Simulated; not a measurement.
## ScAs: levels along high-symmetry lines

```
Sc As
1.0
     0.00000    2.74350    2.74350
     2.74350    0.00000    2.74350
     2.74350    2.74350    0.00000
Sc As
1 1
Cartesian
  0.0000 0.0000 0.0000
  2.7435 2.7435 2.7435
```

Atoms are numbered in the order listed.

The cell is COD entry 9008711, as deposited and not checked against the literature; nothing was relaxed. It differs from other determinations.

The calculation used DFT, PBE, all-electron LAPW, scalar-relativistic.

The runs use a Γ-centred 10×10×10 k mesh, Fermi–Dirac smearing of 0.03 eV, basis error target 0.5 meV/atom, no spin polarisation.

Points in fractions of the reciprocal vectors of this cell: Γ (0, 0, 0), X (0.5, 0, 0.5), U (0.625, 0.25, 0.625), K (0.375, 0.375, 0.75), L (0.5, 0.5, 0.5), W (0.5, 0.25, 0.75). The path joins them by straight lines in the order Γ–X–U–K–Γ–L–W–X; legs that retrace an earlier one aren't tabulated. Energies are in eV from the Fermi level.

Q: Metal or insulator at this level of theory?

A: No gap opens: metallic or semimetallic.

Q: Tabulate bands 14 to 19, counted from the lowest band of the run, along the path.

A: 
```csv
k (1/Å),point,band 14,band 15,band 16,band 17,band 18,band 19
0.00,Γ,-11.66,0.83,0.83,0.83,0.93,0.93
0.16,,-11.58,-0.25,0.27,0.27,0.83,1.37
0.33,,-11.36,-1.50,-0.22,-0.22,0.58,1.45
0.49,,-11.03,-2.54,-0.59,-0.59,0.25,1.57
0.65,,-10.68,-3.25,-0.82,-0.82,-0.08,1.72
0.82,,-10.39,-3.63,-0.95,-0.95,-0.34,1.85
0.98,,-10.20,-3.74,-1.01,-1.01,-0.52,1.95
1.15,X,-10.14,-3.74,-1.02,-1.02,-0.58,1.98
1.20,,-10.14,-3.73,-1.19,-1.04,-0.43,2.02
1.26,,-10.13,-3.71,-1.50,-1.10,-0.18,2.13
1.32,,-10.11,-3.68,-1.85,-1.18,0.07,2.30
1.38,,-10.08,-3.63,-2.19,-1.28,0.31,2.52
1.43,,-10.05,-3.57,-2.53,-1.39,0.55,2.68
1.49,,-10.02,-3.50,-2.86,-1.50,0.80,2.63
1.55,U,-9.99,-3.41,-3.15,-1.60,1.05,2.56
1.65,,-9.98,-3.43,-3.18,-1.72,1.26,2.51
1.75,,-9.97,-3.52,-3.06,-1.93,1.57,2.40
1.85,,-9.96,-3.58,-2.94,-2.10,1.89,2.19
1.95,,-9.96,-3.58,-2.94,-2.10,1.89,2.19
2.05,,-9.97,-3.52,-3.06,-1.93,1.57,2.40
2.15,,-9.98,-3.43,-3.18,-1.72,1.26,2.51
2.25,K,-9.99,-3.41,-3.15,-1.60,1.05,2.56
2.42,,-9.98,-3.77,-3.07,-1.82,1.82,2.32
2.60,,-10.15,-3.89,-2.61,-1.87,2.01,2.40
2.77,,-10.51,-3.48,-2.03,-1.71,1.69,2.23
2.95,,-10.93,-2.62,-1.36,-1.33,1.39,1.87
3.12,,-11.31,-1.48,-0.74,-0.61,1.14,1.50
3.29,,-11.57,-0.20,0.06,0.15,0.98,1.21
3.47,Γ,-11.66,0.83,0.83,0.83,0.93,0.93
3.61,,-11.60,0.03,0.25,0.25,1.04,1.04
3.75,,-11.42,-1.04,-0.40,-0.40,1.20,1.20
3.89,,-11.15,-2.16,-0.95,-0.95,1.45,1.45
4.03,,-10.80,-3.19,-1.40,-1.40,1.75,1.75
4.17,,-10.44,-4.05,-1.73,-1.73,2.06,2.06
4.32,,-10.15,-4.65,-1.92,-1.92,2.31,2.31
4.46,L,-10.03,-4.87,-1.99,-1.99,2.40,2.40
4.57,,-10.02,-4.82,-2.05,-1.98,2.34,2.40
4.69,,-10.01,-4.66,-2.22,-1.95,2.22,2.36
4.80,,-10.00,-4.41,-2.45,-1.93,2.13,2.25
4.92,,-9.98,-4.08,-2.68,-1.96,2.08,2.10
5.04,,-9.97,-3.69,-2.88,-2.08,2.02,2.08
5.15,,-9.96,-3.29,-3.01,-2.31,2.05,2.11
5.27,W,-9.95,-3.06,-3.06,-2.49,2.12,2.12
5.35,,-9.96,-3.24,-2.84,-2.43,1.80,2.37
5.43,,-9.99,-3.40,-2.58,-2.27,1.43,2.55
5.51,,-10.03,-3.52,-2.30,-2.02,1.01,2.50
5.59,,-10.07,-3.62,-1.98,-1.71,0.57,2.37
5.68,,-10.11,-3.69,-1.63,-1.38,0.12,2.21
5.76,,-10.13,-3.73,-1.27,-1.12,-0.31,2.05
5.84,X,-10.14,-3.74,-1.02,-1.02,-0.58,1.98
```

The run behind this (2 atoms in its input) took 23 s (wall time) on one thread (processor not recorded). Launch command: `dft run input.yaml --threads 1 --pin off --max-ram 2048MiB --backend cpu --events-out ev --progress --plain --runs-dir out`. The program was a development build.
